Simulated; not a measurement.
## K3GaF6: relaxation

input.yaml:

```yaml
crystal:
  lattice:
    - [0.0, 4.400371, 4.400371]
    - [4.400371, 0.0, 4.400371]
    - [4.400371, 4.400371, 0.0]
  atoms:
    - { symbol: K, position: [0.25, 0.25, 0.25] }
    - { symbol: K, position: [0.75, 0.75, 0.75] }
    - { symbol: K, position: [0.0, 0.0, 0.0] }
    - { symbol: Ga, position: [0.5, 0.5, 0.5] }
    - { symbol: F, position: [0.7098, 0.2902, 0.2902] }
    - { symbol: F, position: [0.2902, 0.7098, 0.2902] }
    - { symbol: F, position: [0.2902, 0.7098, 0.7098] }
    - { symbol: F, position: [0.7098, 0.2902, 0.7098] }
    - { symbol: F, position: [0.2902, 0.2902, 0.7098] }
    - { symbol: F, position: [0.7098, 0.7098, 0.2902] }
  symmetry: { tolerance: 0.0003 }
kpoints:
  mp_grid: { grid: [5, 5, 5], shift: [0, 0, 0] }
magnetization:
  spin_polarized: false
scf:
  occupations: { method: fermi_dirac, width: 0.1464 }
  lower_state_search: "off"
hamiltonian:
  pseudopotentials: { kind: paw }
  xc: pbe
basis:
  ecutwfc: 420
  fft_grid_basis: typed
relax:
  max_steps: 40
  f_tol: 0.03
output:
  forces: true
  stress: true
  eigenvalues: true
  bader: true
  populations: true
  elf: true
  write_potential: true
  volumetric_format: npy
  dos:
    e_range: [-12, 8]
    de: 0.05
    projected: { site_lists: { F: [F], Ga: [Ga], K: [K] } }
checkpoint:
  read: saved_state
```

The command:

```bash
dft run input.yaml --threads 2 --pin off --max-ram 3584MiB --backend cpu --events-out ev --progress --plain --runs-dir out
```

Origin of the cell: a database entry, scaled a little.

The saved state is a converged single point of the same cell.

Steps:

| step | ΔF (meV/atom) | max force component (eV/Å) | SCF iterations | step was |
| --- | --- | --- | --- | --- |
| 1 | 0.0 | 1.602 | 5 | accepted |
| 2 | -26.5 | 0.653 | 5 | accepted |
| 3 | -32.4 | 0.040 | 4 | accepted |
| 4 | -32.4 | 0.000 | 4 | accepted |

Step 1, with forces in eV/Å:

```xyz
10
Lattice="0.000 4.400 4.400 4.400 0.000 4.400 4.400 4.400 0.000" Properties=species:S:1:pos:R:3:forces:R:3 pbc="T T T" step=1
K     2.200    2.200    2.200    0.000    0.000    0.000
K     6.601    6.601    6.601    0.000    0.000    0.000
K     0.000    0.000    0.000    0.000    0.000    0.000
Ga    4.400    4.400    4.400    0.000    0.000    0.000
F     2.554    4.400    4.400   -1.602    0.000    0.000
F     4.400    2.554    4.400    0.000   -1.602    0.000
F     6.247    4.400    4.400    1.602    0.000    0.000
F     4.400    6.247    4.400    0.000    1.602    0.000
F     4.400    4.400    2.554    0.000    0.000   -1.602
F     4.400    4.400    6.247    0.000    0.000    1.602
```

Step 2, with forces in eV/Å:

```xyz
10
Lattice="0.000 4.400 4.400 4.400 0.000 4.400 4.400 4.400 0.000" Properties=species:S:1:pos:R:3:forces:R:3 pbc="T T T" step=2
K     2.200    2.200    2.200    0.000    0.000    0.000
K     6.601    6.601    6.601    0.000    0.000    0.000
K     0.000    0.000    0.000    0.000    0.000    0.000
Ga    4.400    4.400    4.400    0.000    0.000    0.000
F     2.514    4.400    4.400   -0.653    0.000    0.000
F     4.400    2.514    4.400    0.000   -0.653    0.000
F     6.286    4.400    4.400    0.653    0.000    0.000
F     4.400    6.286    4.400    0.000    0.653    0.000
F     4.400    4.400    2.514    0.000    0.000   -0.653
F     4.400    4.400    6.286    0.000    0.000    0.653
```

Step 3, with forces in eV/Å:

```xyz
10
Lattice="0.000 4.400 4.400 4.400 0.000 4.400 4.400 4.400 0.000" Properties=species:S:1:pos:R:3:forces:R:3 pbc="T T T" step=3
K     2.200    2.200    2.200    0.000    0.000    0.000
K     6.601    6.601    6.601    0.000    0.000    0.000
K     0.000    0.000    0.000    0.000    0.000    0.000
Ga    4.400    4.400    4.400    0.000    0.000    0.000
F     2.485    4.400    4.400   -0.040    0.000    0.000
F     4.400    2.485    4.400    0.000   -0.040    0.000
F     6.315    4.400    4.400    0.040    0.000    0.000
F     4.400    6.315    4.400    0.000    0.040    0.000
F     4.400    4.400    2.485    0.000    0.000   -0.040
F     4.400    4.400    6.315    0.000    0.000    0.040
```

Step 4, with forces in eV/Å:

```xyz
10
Lattice="0.000 4.400 4.400 4.400 0.000 4.400 4.400 4.400 0.000" Properties=species:S:1:pos:R:3:forces:R:3 pbc="T T T" step=4
K     2.200    2.200    2.200    0.000    0.000    0.000
K     6.601    6.601    6.601    0.000    0.000    0.000
K     0.000    0.000    0.000    0.000    0.000    0.000
Ga    4.400    4.400    4.400    0.000    0.000    0.000
F     2.483    4.400    4.400    0.000    0.000    0.000
F     4.400    2.483    4.400    0.000    0.000    0.000
F     6.318    4.400    4.400    0.000    0.000    0.000
F     4.400    6.318    4.400    0.000    0.000    0.000
F     4.400    4.400    2.483    0.000    0.000    0.000
F     4.400    4.400    6.318    0.000    0.000    0.000
```

- Free energy lowered by: 32.4 meV/atom
- Final pressure: 0.87 GPa
- Relaxation steps listed: 4
- Formation energy (elements under the same functional, gases as molecules, uncorrected): -2.780 eV/atom

Caveats: the SCF threshold is looser than advised for a stress; the relaxation held the start's symmetry, so the end may be a saddle point.

The run took 32 s on 2 threads of Arm Neoverse V2, with other jobs on the host, peak memory 0.49 GiB, from a saved density.
